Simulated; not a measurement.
# Li2Se: band gap under strain

Aim: follow the gap of the published phase of Li2Se through these states: -2.4 % biaxial strain in x and y, z held; +5.2 % biaxial strain in x and y, free along z. The table at the end shows which levels were run.

The runs shown are made with an electronic-structure code. PAW datasets, plane waves. Computed at 0 K without zero-point motion; spin polarisation is off.

## Step 1: The structure to begin with

The unstrained cell was relaxed with r2SCAN; in each strained cell the atoms were relaxed again with r2SCAN. Names of k-points are those of the unstrained zone, where strain can split equivalent points. First state: -2.4 % biaxial strain in x and y, z held.

It is tetragonal, I4/mmm (No. 139); a = 4.133 Å, c = 5.987 Å in the conventional setting, 17.04 Å³ an atom. Around Li lie 4 Se at 2.55 Å and 4 Li at 2.92 Å; around Se lie 8 Li at 2.55 Å.

As a file:

```cif
data_structure
_symmetry_space_group_name_H-M 'I4/mmm'
_symmetry_Int_Tables_number 139
_cell_length_a 4.1331
_cell_length_b 4.1331
_cell_length_c 5.9869
_cell_angle_alpha 90.000
_cell_angle_beta 90.000
_cell_angle_gamma 90.000
_cell_volume 102.27
loop_
_atom_site_label
_atom_site_type_symbol
_atom_site_symmetry_multiplicity
_atom_site_Wyckoff_symbol
_atom_site_fract_x
_atom_site_fract_y
_atom_site_fract_z
_atom_site_occupancy
Li1 Li 4 d 0.00000 0.50000 0.25000 1
Se1 Se 2 a 0.00000 0.00000 0.00000 1
```

From earlier runs on the unstrained cell: PBE 2.97 eV, r2SCAN 3.48 eV, HSE06 3.82 eV; a = 5.987 Å.

## Step 2: -2.4 % biaxial strain in x and y, z held: PBE

Contents of input.yaml:

```yaml
crystal:
  lattice:
    - [0.0, 2.9225138907, 2.9934588658]
    - [2.9225138907, 0.0, 2.9934588658]
    - [2.9225138907, 2.9225138907, 0.0]
  atoms:
    - { symbol: Li, position: [0.25, 0.25, 0.25] }
    - { symbol: Li, position: [0.75, 0.75, 0.75] }
    - { symbol: Se, position: [0.0, 0.0, 0.0] }
kpoints:
  mp_grid: { grid: [8, 8, 8] }
  band_path:
    path:
      - [0.0, 0.0, 0.0]
      - [0.5, 0.0, 0.5]
      - [0.625, 0.25, 0.625]
      - [0.375, 0.375, 0.75]
      - [0.5, 0.5, 0.5]
      - [0.5, 0.25, 0.75]
      - [0.0, 0.5, 0.5]
    npoints: 1
hamiltonian:
  xc: pbe
scf:
  occupations: { method: fermi_dirac, width: 0.02 }
  n_extra_bands: 4
output:
  forces: true
  stress: true
  eigenvalues: true
```

Run with:

```console
> dft run input.yaml --threads 4 --pin off --max-ram 5529MiB --backend cpu --events-out ev --progress --plain --runs-dir out
```

After this run come: -2.4 % biaxial strain in x and y, z held: r2SCAN; -2.4 % biaxial strain in x and y, z held: HSE06; +5.2 % biaxial strain in x and y, free along z: PBE; +5.2 % biaxial strain in x and y, free along z: r2SCAN; +5.2 % biaxial strain in x and y, free along z: HSE06.

Q: Predict the outcome of this session.

The runs gave:

Least gap in eV (negative: overlap), with the change from the unstrained cell in brackets:

| state | volume change (%) | PBE | r2SCAN | HSE06 |
| --- | --- | --- | --- | --- |
| -2.4 % biaxial strain in x and y, z held | -4.7 | 2.87 (-0.10) | 3.38 (-0.10) | 3.71 (-0.11) |
| +5.2 % biaxial strain in x and y, free along z | +8.0 | 2.74 (-0.23) | 3.23 (-0.25) | 3.57 (-0.25) |

The largest move of the HSE06 gap in the table is -0.247 eV, under +5.2 % biaxial strain in x and y, free along z. PBE and HSE06 differ by 0.84 eV on the unstrained gap, and by at most 0.01 eV on its change: the two disagree on the size of the gap but agree on its response to strain.

Wall-clock times with 3 atoms in the input: PBE single point (3 runs), 0.63 to 0.88 s each; r2SCAN single point (3 runs), 1.5 to 2.4 s each; HSE06 single point (3 runs), 29 to 33 s each. They ran on 4 threads of Arm Neoverse V2. The times give a sense of scale, and aren't a controlled comparison. The hosts were shared, and the program was a development build.
